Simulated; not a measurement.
A first try at band-curvature effective masses by finite differences of GaSe, space group P6_3/mmc, using the Python package of the program (0.2.0).

The script reads `gase.extxyz`:
```text
8
Lattice="3.742 0.0 0.0 -1.871 3.24066706 0.0 0.0 0.0 15.919" Properties=species:S:1:pos:R:3 pbc="T T T"
Ga   -0.00000000    2.16044471    2.81766300
Ga    1.87100000    1.08022235   10.77716300
Ga   -0.00000000    2.16044471    5.14183700
Ga    1.87100000    1.08022235   13.10133700
Se   -0.00000000    2.16044471    9.55140000
Se    1.87100000    1.08022235    1.59190000
Se   -0.00000000    2.16044471   14.32710000
Se    1.87100000    1.08022235    6.36760000
```

`mass_gase.py`
```python
# -*- coding: utf-8 -*-
"""Effective masses of GaSe by finite differences."""

import logging
import sys

import dft as az
import numpy as np

logging.basicConfig(stream=sys.stdout, format="[%(levelname)s] %(message)s")
log = logging.getLogger("gase")
log.setLevel(logging.INFO)

SETTINGS = {
    "xc": "pbe",
    "cutoff": 420,
    "kgrid": (6, 6, 2),
    "smearing": "fixed",
}


def main():
    system = az.Crystal.from_extxyz("gase.extxyz")

    model = system
    model = model.functional(SETTINGS["xc"])
    model = model.basis(SETTINGS["cutoff"])
    model = model.kpoints(*SETTINGS["kgrid"])
    model = model.pseudopotentials("paw")
    model = model.occupations(SETTINGS["smearing"])
    # find the band extrema among the mesh points first
    outcome = model.band_table().run(threads=1, backend="cpu")
    report = outcome.report
    levels = np.array(report["eigenvalues_ev"])
    filled = round(report["n_electrons"] / 2)
    edges = {"top filled band": (filled - 1, levels[:, filled - 1].argmax()), "lowest empty band": (filled, levels[:, filled].argmin())}
    gap = levels[:, filled].min() - levels[:, filled - 1].max()
    log.info(f"gap on the mesh {gap:.3f} eV")
    if gap <= 0.05:
        log.info("no gap: band-edge masses have no meaning here")
        edges = {}
    reciprocal = 2 * np.pi * np.linalg.inv(outcome.lattice.cell_ang).T
    step = 0.02  # 1/A

    # second differences give the curvature tensor; masses are hbar^2/m_e = 7.61996 eV A^2 over its eigenvalues
    pairs = [(0, 1), (0, 2), (1, 2)]
    moves = [sign * axis for axis in np.eye(3) for sign in (-1, 1)]
    moves += [s1 * np.eye(3)[i] + s2 * np.eye(3)[j] for i, j in pairs for s1 in (1, -1) for s2 in (1, -1)]
    for name, (band, index) in edges.items():
        together = int(np.sum(np.abs(levels[index] - levels[index, band]) < 2e-3))
        print(name, "at k =", np.round(report["kpoints_frac"][index], 4), f"E = {levels[index, band]:.4f} eV, degeneracy {together}")
        centre = np.array(report["kpoints_frac"][index]) @ reciprocal
        points = [centre] + [centre + step * move for move in moves]
        table = model.band_structure(points, intervals=1, cartesian=True).run(threads=1, backend="cpu").band_structure().channels[0].eigenvalues_ev
        if together > 1:
            level = np.flatnonzero(np.abs(levels[index] - levels[index, band]) < 2e-3)
            along = (table[1, level] + table[2, level] - 2 * table[0, level]) / step ** 2
            print("  degenerate level, no single mass tensor; masses of its branches along x:", np.round(7.61996 / along, 3), "m_e")
            continue
        e = table[:, band]
        hessian = np.diag((e[1:7:2] + e[2:7:2] - 2 * e[0]) / step ** 2)
        for (i, j), (pp, pm, mp, mm) in zip(pairs, e[7:].reshape(3, 4)):
            hessian[i, j] = hessian[j, i] = (pp - pm - mp + mm) / (4 * step ** 2)
        curvatures, axes = np.linalg.eigh(hessian)
        slope = (e[2:7:2] - e[1:7:2]) / (2 * step)
        print("  slope (eV A):", np.round(slope, 3) + 0.0, "" if np.abs(slope).max() < 0.05 else "- no extremum here, so these are local curvatures and no band-edge masses")
        for curvature, axis in zip(curvatures, axes.T):
            print(f"  principal mass {7.61996 / curvature:8.3f} m_e along", np.round(axis, 2) + 0.0)


if __name__ == "__main__":
    main()
```

Running `python mass_gase.py` prints:
```text
Traceback (most recent call last):
  File "mass_gase.py", line 72, in <module>
    main()
    ~~~~^^
  File "mass_gase.py", line 26, in main
    model = model.functional(SETTINGS["xc"])
            ^^^^^^^^^^^^^^^^
AttributeError: 'Crystal' object has no attribute 'functional'
```

Find the fault and give the corrected script.

The fault: settings are called on the crystal, without .calculation(). The correction:

```diff
--- before
+++ after
@@ -24,3 +24,3 @@
 
-    model = system
+    model = system.calculation()
     model = model.functional(SETTINGS["xc"])
```

After the fix:

```console
$ python mass_gase.py
[INFO] gap on the mesh 1.214 eV
top filled band at k = [0. 0. 0.] E = 7.4122 eV, degeneracy 1
  slope (eV A): [0. 0. 0.]
  principal mass   -0.101 m_e along [0. 0. 1.]
  principal mass   -1.527 m_e along [0.03 1.   0.  ]
  principal mass   -1.527 m_e along [ 1.   -0.03  0.  ]
lowest empty band at k = [0. 0. 0.] E = 8.6261 eV, degeneracy 1
  slope (eV A): [0. 0. 0.]
  principal mass    0.123 m_e along [0.01 1.   0.  ]
  principal mass    0.123 m_e along [ 1.   -0.01  0.  ]
  principal mass    0.121 m_e along [0. 0. 1.]
```

Semilocal gaps usually lie well under measured ones. The computed bands are complete only to about 4.3 eV above the Fermi level. The starting cell is as deposited in a crystallographic database; the results hold for this polymorph, which needn't be the stable one. Gaps and levels are Kohn-Sham values on a finite set of k-points, without spin-orbit coupling. The masses are finite-difference curvatures at extrema found on a coarse mesh, which needn't be the true band edges; a step that is long against the gap makes them too heavy. Negative values are curvatures of valence bands (the hole mass is their size). Spin-orbit coupling is left out, and light masses scale with the Kohn-Sham gap. Wall time of the script: 41 s on 1 thread of Arm Neoverse V1, on a shared host, peak memory 0.56 GiB.
